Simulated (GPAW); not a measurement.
# SiC (Moissanite 3C) (F-43m) in GPAW: a series of runs

Runs on SiC (Moissanite 3C). Level: PBE. Tasks: single point.

Program: GPAW 26.7.0. These are calculated values, not measurements. Logs are shortened: lines on timing, memory, paths and dates and some standing lists are left out, and cuts for length are marked. The log counts tension as positive stress, the text compression.

**What was measured.**

From “Insight into the structural, elastic and electronic properties of a new orthorhombic 6O-SiC polytype”, 2020, pmc:7200658, for a bulk crystal of SiC: band gap 2.4 eV (indirect).

How close the calculation comes is told below.

**1. Starting point**

Symmetry: F-43m, No. 216, cubic system. The conventional cell has a = 4.358 Å, b = 4.358 Å, c = 4.358 Å, α = 90.00°, β = 90.00°, γ = 90.00°. Around Si (site symmetry -43m) lie 4 C at 1.89 Å. Around C (site symmetry -43m) lie 4 Si at 1.89 Å.

**2. Single point, PBE**

Contents of run.py:

```python
from ase import Atoms
from ase.dft.bandgap import bandgap
from ase.io import write
from ase.units import GPa
from gpaw import GPAW, PW

atoms = Atoms(['Si', 'C'],
              cell=[[0.0, 2.179, 2.179],
                    [2.179, 0.0, 2.179],
                    [2.179, 2.179, 0.0]],
              scaled_positions=[[0.0, 0.0, 0.0],
                                [0.75, 0.75, 0.75]],
              pbc=True)

calc = GPAW(mode=PW(800),
            xc='PBE',
            kpts={'size': (10, 10, 10), 'gamma': True},
            occupations={'name': 'methfessel-paxton', 'order': 0, 'width': 0.013000000000000001},
            nbands=11,
            convergence={'density': 1e-05, 'energy': 1e-05},
            maxiter=150,
            txt='gpaw.txt')
atoms.calc = calc
energy = atoms.get_potential_energy()
forces = atoms.get_forces()
stress = atoms.get_stress()
calc.write('gs.gpw')
write('result.traj', atoms)
print(f'Energy: {energy:.6f} eV')
print('Forces (eV/A):')
print(forces.round(4))
print('Stress (GPa):', (stress / GPa).round(3))
print('Fermi level:', round(calc.get_fermi_level(), 4), 'eV')
print(f'Gap: {bandgap(calc)[0]:.4f} eV, direct: {bandgap(calc, direct=True)[0]:.4f} eV')
```

Potentials or basis: GPAW PAW data sets (gpaw-data 1.2.1), pw.

Run with:

```sh
OMP_NUM_THREADS=1 python run.py
```

gpaw.txt:

```text
__  _  _
 | _ |_)|_||  |
 |__||  | ||/\| - 26.7.0

Input parameters:
  mode=PW(ecut=800.0),
  convergence={'density': 1e-05, 'energy': 1e-05},
  kpts=MonkhorstPack(size=(10, 10, 10), gamma=True),
  maxiter=150,
  nbands=11,
  occupations=Occupations(name='methfessel-paxton', order=0, width=0.013000000000000001),
  xc=XC(name='PBE')

Diagonalizing LCAO Hamiltonian
Converting LCAO to pw mode

                 C

       Si

Atoms  # Å, Bohr magnetons
|   | symbol |        x |        y |        z |    initial magnetic moments |
|---|--------|----------|----------|----------|-----------------------------|
| 0 |     Si | 0.000000 | 0.000000 | 0.000000 | ( 0.0000,  0.0000,  0.0000) |
| 1 |      C | 3.268500 | 3.268500 | 3.268500 | ( 0.0000,  0.0000,  0.0000) |

Unit cell  # Å
| periodic |        x |        y |        z |  lengths |    angles |
|----------|----------|----------|----------|----------|-----------|
|      yes | 0.000000 | 2.179000 | 2.179000 | 3.081571 | 60.000000 |
|      yes | 2.179000 | 0.000000 | 2.179000 | 3.081571 | 60.000000 |
|      yes | 2.179000 | 2.179000 | 0.000000 | 3.081571 | 60.000000 |

Number of symmetries: 24
Symmetry operations  # r_c * U_cc + t_c -> r_c
|    | kind |            matrix            |
|----|------|------------------------------|
|  0 |  E   |  1, 0, 0,  0, 1, 0,  0, 0, 1 |
|  1 |  σ   |  1, 0, 0,  0, 0, 1,  0, 1, 0 |
|  2 |  σ   |  1, 0,-1,  0, 1,-1,  0, 0,-1 |
|  3 |  C3  |  1, 0,-1,  0, 0,-1,  0, 1,-1 |
|  4 |  C3  |  1,-1, 0,  0,-1, 1,  0,-1, 0 |
|  5 |  σ   |  1,-1, 0,  0,-1, 0,  0,-1, 1 |
|  6 |  σ   |  0, 1, 0,  1, 0, 0,  0, 0, 1 |
|  7 |  C3  |  0, 1, 0,  0, 0, 1,  1, 0, 0 |
|  8 |  C2  |  0, 1,-1,  1, 0,-1,  0, 0,-1 |
|  9 |  S4  |  0, 1,-1,  0, 0,-1,  1, 0,-1 |
| 10 |  C3  |  0, 0, 1,  1, 0, 0,  0, 1, 0 |
| 11 |  σ   |  0, 0, 1,  0, 1, 0,  1, 0, 0 |
| 12 |  S4  |  0, 0,-1,  1, 0,-1,  0, 1,-1 |
| 13 |  C3  |  0, 0,-1,  0, 1,-1,  1, 0,-1 |
| 14 |  S4  |  0,-1, 1,  1,-1, 0,  0,-1, 0 |
| 15 |  C2  |  0,-1, 1,  0,-1, 0,  1,-1, 0 |
| 16 |  C3  |  0,-1, 0,  1,-1, 0,  0,-1, 1 |
| 17 |  S4  |  0,-1, 0,  0,-1, 1,  1,-1, 0 |
| 18 |  S4  | -1, 1, 0, -1, 0, 1, -1, 0, 0 |
| 19 |  C3  | -1, 1, 0, -1, 0, 0, -1, 0, 1 |
| 20 |  C3  | -1, 0, 1, -1, 1, 0, -1, 0, 0 |
| 21 |  S4  | -1, 0, 1, -1, 0, 0, -1, 1, 0 |
| 22 |  σ   | -1, 0, 0, -1, 1, 0, -1, 0, 1 |
| 23 |  C2  | -1, 0, 0, -1, 0, 1, -1, 1, 0 |

BZ-sampling:
  Number of BZ points: 1000
  Number of IBZ points: 47

  Monkhorst-Pack size: [10, 10, 10]
  Monkhorst-Pack shift: [0.05, 0.05, 0.05]

K-points  # in reciprocal-cell coordinates
|     |                                coordinates |     weight |
|-----|--------------------------------------------|------------|
|   0 | (  0.00000000,   0.00000000,   0.00000000) | 0.00100000 |
|   1 | (  0.10000000,   0.10000000,   0.00000000) | 0.00600000 |
|   2 | (  0.10000000,   0.10000000,   0.10000000) | 0.00800000 |
|   3 | (  0.20000000,   0.10000000,   0.10000000) | 0.01200000 |
|   4 | (  0.20000000,   0.20000000,   0.00000000) | 0.00600000 |
|   5 | (  0.20000000,   0.20000000,   0.10000000) | 0.02400000 |
|   6 | (  0.20000000,   0.20000000,   0.20000000) | 0.00800000 |
|   7 | (  0.30000000,   0.20000000,   0.10000000) | 0.02400000 |
|   8 | (  0.30000000,   0.20000000,   0.20000000) | 0.02400000 |
|   9 | (  0.30000000,   0.30000000,   0.00000000) | 0.00600000 |
| ... |                                            |            |
|  46 | (  0.50000000,   0.50000000,   0.50000000) | 0.00400000 |

Plane wave coefficients: 1090
Cutoff: 800.0 eV

Spin-components: 1 (collinear spins)
Bands:           11
Projectors:      10
Spin-degeneracy: 2
Datatype:        complex128

Parallelization:
  kpt:    1
  domain: 1
  band:   1

Density:
  Valence electrons: 8.0
  Components: 1
  Grid points: [21 21 21]
  Charge: 0.0  # |e|

Potential:
  Grid points: [21 21 21]

species:
  Si:
    name:    Silicon
    Z:       14.0
    valence: 4
    core:    10
    charge:  0.0  # [|e|]
    compensation charges:
      type: gauss
      rc: 0.33  # [Å]
      lmax: 2
    cutoffs:
      filter: 1.86  # [Å]
      core: 2.06  # [Å]
    projectors
    | kind |    occ | energy [eV] | rcut [Å] |
    |------|--------|-------------|----------|
    |   3s |  2.000 |     -10.812 |    1.058 |
    |   3p |  2.000 |      -4.081 |    1.058 |
    |    s |        |      16.399 |    1.058 |
    |    p |        |      23.130 |    1.058 |
    |    d |        |       0.000 |    1.058 |

    Using partial waves for Si as LCAO basis

  C:
    name:    Carbon
    Z:       6.0
    valence: 4
    core:    2
    charge:  0.0  # [|e|]
    compensation charges:
      type: gauss
      rc: 0.20  # [Å]
      lmax: 2
    cutoffs:
      filter: 1.14  # [Å]
      core: 1.14  # [Å]
    projectors
    | kind |    occ | energy [eV] | rcut [Å] |
    |------|--------|-------------|----------|
    |   2s |  2.000 |     -13.751 |    0.635 |
    |   2p |  2.000 |      -5.284 |    0.635 |
    |    s |        |      13.461 |    0.635 |
    |    p |        |      21.927 |    0.635 |
    |    d |        |       0.000 |    0.635 |

    Using partial waves for C as LCAO basis

Reference energy: -8913.972366  # eV

eigensolver:
  PPCG
  Converge bands: occupied
  niter=2

density mixing:
  MSR1-Mixer
  Pratt-step length: 0.05
  Maximum mixing coefficient: 0.75
  Old densities: 10
  SVD Regularization: 0.005
  Good broyden scale: 1.0
  Trust region scale: 1.0
  Backstep threshold: 4.0
  History deletion threshold: 6.0
  Fourier metric: weight=20.0, sigma=0.015

occupation numbers:
  Methfessel-Paxton:
    width: 0.0130  # eV
    order: 0

poisson solver:
  ecut: 6400.0  # eV

xc functional:
  name: PBE with 2 nearest neighbor stencil

convergence criteria:
- Maximum integral of absolute [dens]ity change: 1e-05 electrons / valence electron
- Maximum [total energy] change in last 3 cyles: 1e-05 eV / valence electron
- Maximum integral of absolute [eigenst]ate change: 4e-08 eV^2 / valence electron
maximum number of iterations: 150

SCF iterations
|iter     | |      energy | eigst |  dens |
|---------|-|-------------|-------|-------|
|iter:   1| |  -16.600380 | -0.14 |       |
|iter:   2| |  -16.224167 | -2.40 | -0.56 |
|iter:   3| |  -14.971365 | -0.86 | -0.61 |
|iter:   4| |  -14.976867 | -2.91 | -1.32 |
|iter:   5| |  -14.980123 | -3.44 | -1.68 |
|iter:   6| |  -14.980190 | -5.39 | -2.69 |
|iter:   7| |  -14.980196c| -6.57 | -3.26 |
|iter:   8| |  -14.980196c| -8.21c| -4.13 |
|iter:   9| |  -14.980196c| -8.47c| -5.07c|

Converged in 9 steps
Energy contributions relative to reference atoms: (reference = -8913.972366)

Energy contributions:
  Kinetic:          16.218554
  Coulomb:         -13.664417
  Zero:             -0.014558
  External:          0.000000
  Xc:              -17.519776
  Entropy:          -0.000000
  Spinorbit:         0.000000
  ----------------------------
  Free energy:     -14.980196
  Extrapolated:    -14.980196

dipole moment: (-8.058132, -8.058132, -8.058132)  # |e|*Ang

Fermi level: 9.457
Eigenvalues  # (at kpt = [0.000, 0.000, 0.000])
| band index |      eig [eV] | occ [0-2] |
|------------|---------------|-----------|
|          0 |        -7.165 |     2.000 |
|          1 |         8.249 |     2.000 |
|          2 |         8.249 |     2.000 |
|          3 |         8.249 |     2.000 |
|          4 |        14.507 |     0.000 |
|          5 |        15.550 |     0.000 |
|          6 |        15.550 |     0.000 |
|          7 |        15.550 |     0.000 |
|          8 |        22.761 |     0.000 |
|          9 |        22.762 |     0.000 |
|         10 |        24.741 |     0.000 |

Gap: 1.349 eV
Transition (v -> c):
  (s=0, k=0, n=3, [0.00, 0.00, 0.00]) -> (s=0, k=41, n=4, [0.50, 0.50, 0.00])
Direct/indirect transitions are different
Direct gap: 4.542 eV
Transition at: (s=0, k=41, n=3, [0.50, 0.50, 0.00])

Forces  # eV/Ang
|       x |       y |        z |
|---------|---------|----------|
| 0.00000 | 0.00000 |  0.00000 |  # Si   0
| 0.00000 | 0.00000 | -0.00000 |  # C    1

Stress tensor  # eV/Ang^3
|         x |         y |         z |
|-----------|-----------|-----------|
| -0.028154 | -0.000000 | -0.000000 |
| -0.000000 | -0.028154 | -0.000000 |
| -0.000000 | -0.000000 | -0.028154 |

# Writing to gs.gpw (mode='')
```

Run time: 14 s. Hardware: 1 thread of Arm Neoverse V1, shared host; peak memory 0.14 GiB.

Results:

- Free energy: -14.9802 eV
- Pressure: 4.5 GPa
- Band gap on the k mesh: 1.35 eV, indirect (least direct gap 4.54 eV)

**3. Single point, PBE**

Changes to run.py since step 2:

```diff
@@ -17,3 +17,3 @@
             kpts={'size': (10, 10, 10), 'gamma': True},
-            occupations={'name': 'methfessel-paxton', 'order': 0, 'width': 0.013000000000000001},
+            occupations={'name': 'methfessel-paxton', 'order': 0, 'width': 0.014},
             nbands=11,
```

Potentials or basis: GPAW PAW data sets (gpaw-data 1.2.1), pw.

Run with:

```sh
OMP_NUM_THREADS=1 python run.py
```

Wall time 14 s (1 thread of Arm Neoverse V1, shared host); peak memory 0.14 GiB.

Results (log left out):

```
Free energy            : -14.9802 eV
Pressure               : 4.5 GPa
Band gap on the k mesh : 1.35 eV, indirect (least direct gap 4.54 eV)
```

Levels at points of the mesh, in eV from the valence-band top:
```
           k point  band 1  band 2  band 3  band 4  band 5  band 6  band 7
(0.00, 0.00, 0.00)  -15.41    0.00    0.00    0.00    6.26    7.30    7.30
(0.50, 0.50, 0.00)  -10.40   -7.80   -3.19   -3.19    1.35    4.31   14.03
(0.50, 0.50, 0.50)  -11.85   -8.55   -1.05   -1.05    5.43    7.22    7.22
```

**4. Against experiment**

Step 2. A measured gap of SiC is 2.4 eV (indirect; quoted in “Insight into the structural, elastic and electronic properties of a new orthorhombic 6O-SiC polytype”, 2020, pmc:7200658); the calculated 1.35 eV misses it by -1.05 eV. The value is that of PBE on a finite k mesh, which can miss the band edges, without temperature or zero-point motion. Semilocal functionals fall short of measured gaps as a rule.

Step 3. Against the measured gap of SiC, 2.4 eV (indirect; quoted in “Insight into the structural, elastic and electronic properties of a new orthorhombic 6O-SiC polytype”, 2020, pmc:7200658), the calculated 1.35 eV is off by -1.05 eV. The value is that of PBE on a finite k mesh, which can miss the band edges, without temperature or zero-point motion. Semilocal functionals fall short of measured gaps as a rule.
